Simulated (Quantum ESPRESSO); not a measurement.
A calculation with Quantum ESPRESSO 7.5 of ZrGeSb (native input, structure typed inline):

pw.in

```
&CONTROL
  calculation = 'scf'
  prefix = 'pwscf'
  outdir = './tmp'
  pseudo_dir = './pseudo'
  tprnfor = .true.
  tstress = .true.
  disk_io = 'nowf'
/
&SYSTEM
  ibrav = 0
  nat = 6
  ntyp = 3
  ecutwfc = 55
  ecutrho = 440
  nbnd = 54
  occupations = 'smearing'
  smearing = 'fd'
  degauss = 0.00367493
/
&ELECTRONS
  conv_thr = 1.2d-09
  electron_maxstep = 120
  mixing_beta = 0.5
/
ATOMIC_SPECIES
Sb   121.7600 sb_pbe_v1.4.uspp.F.UPF
Zr    91.2240 Zr_pbe_v1.uspp.F.UPF
Ge    72.6300 ge_pbe_v1.4.uspp.F.UPF
CELL_PARAMETERS angstrom
   3.8216288300    0.0000000000    0.0000000000
   0.0000000000    3.8216288300    0.0000000000
   0.0000000000    0.0000000000    8.7151509300
ATOMIC_POSITIONS crystal
Sb     0.0000000000    0.5000000000    0.3883253400
Sb     0.5000000000    0.0000000000    0.6116746600
Zr     0.0000000000    0.5000000000    0.7505892900
Zr     0.5000000000    0.0000000000    0.2494107100
Ge     0.0000000000    0.0000000000    0.0000000000
Ge     0.5000000000    0.5000000000    0.0000000000
K_POINTS automatic
7 7 3 0 0 0
```

Potentials or basis: SSSP 1.3 efficiency PBE.

Command:

```console
$ OMP_NUM_THREADS=1 pw.x -in pw.in > pw.out
```

The cell comes from a database or a generator and needn't be the stable form of this composition.

Q: Write the same calculation in another form: ASE script, structure from a POSCAR.

A: As run:

The input run.py:

```python
import numpy as np
from ase.calculators.espresso import Espresso, EspressoProfile
from ase.io import read

atoms = read('POSCAR')

input_data = {
    'control': {'calculation': 'scf', 'prefix': 'pwscf', 'outdir': './tmp', 'tprnfor': True, 'tstress': True, 'disk_io': 'nowf'},
    'system': {'ecutwfc': 55.0, 'ecutrho': 440.0, 'nbnd': 54, 'occupations': 'smearing', 'smearing': 'fd', 'degauss': 0.00367493},
    'electrons': {'conv_thr': 1.2e-09, 'electron_maxstep': 120, 'mixing_beta': 0.5},
}
pseudopotentials = {'Sb': 'sb_pbe_v1.4.uspp.F.UPF', 'Zr': 'Zr_pbe_v1.uspp.F.UPF', 'Ge': 'ge_pbe_v1.4.uspp.F.UPF'}
profile = EspressoProfile(command='pw.x', pseudo_dir='pseudo')
dft = Espresso(profile=profile, input_data=input_data, pseudopotentials=pseudopotentials, kpts=(7, 7, 3), koffset=(0, 0, 0))
atoms.calc = dft

print(f'energy {atoms.get_potential_energy():.8f} eV')
print('forces (eV/A)')
print(np.round(atoms.get_forces(), 6))
print('stress (eV/A^3, Voigt)')
print(np.round(atoms.get_stress(), 8))
print(f'Fermi level {dft.get_fermi_level():.4f} eV')
```

Contents of POSCAR:

```
ZrGeSb
1.0
    3.8216288300      0.0000000000      0.0000000000
    0.0000000000      3.8216288300      0.0000000000
    0.0000000000      0.0000000000      8.7151509300
Sb Zr Ge
2 2 2
Direct
    0.0000000000      0.5000000000      0.3883253400
    0.5000000000      0.0000000000      0.6116746600
    0.0000000000      0.5000000000      0.7505892900
    0.5000000000      0.0000000000      0.2494107100
    0.0000000000      0.0000000000      0.0000000000
    0.5000000000      0.5000000000      0.0000000000
```

Potentials or basis: SSSP 1.3 efficiency PBE.

Run with:

```console
$ OMP_NUM_THREADS=1 python run.py
```

Both were run:

|  | native input, structure typed inline | ASE script, structure from a POSCAR |
| --- | --- | --- |
| Pressure | 0.9 GPa | 0.9 GPa |
| Largest force | 0.033 eV/Å | 0.033 eV/Å |
| Band gap on the k mesh | none (metal or under the smearing width) | none (metal or under the smearing width) |

Keys that steer only the numerical path or the files written may differ.

Time and hardware: two timed runs behind this (PBE single point; inputs of 6 atoms) took 3.1 min of wall time each, on one thread of Arm Neoverse V1. The hosts were shared, so the times are rough.
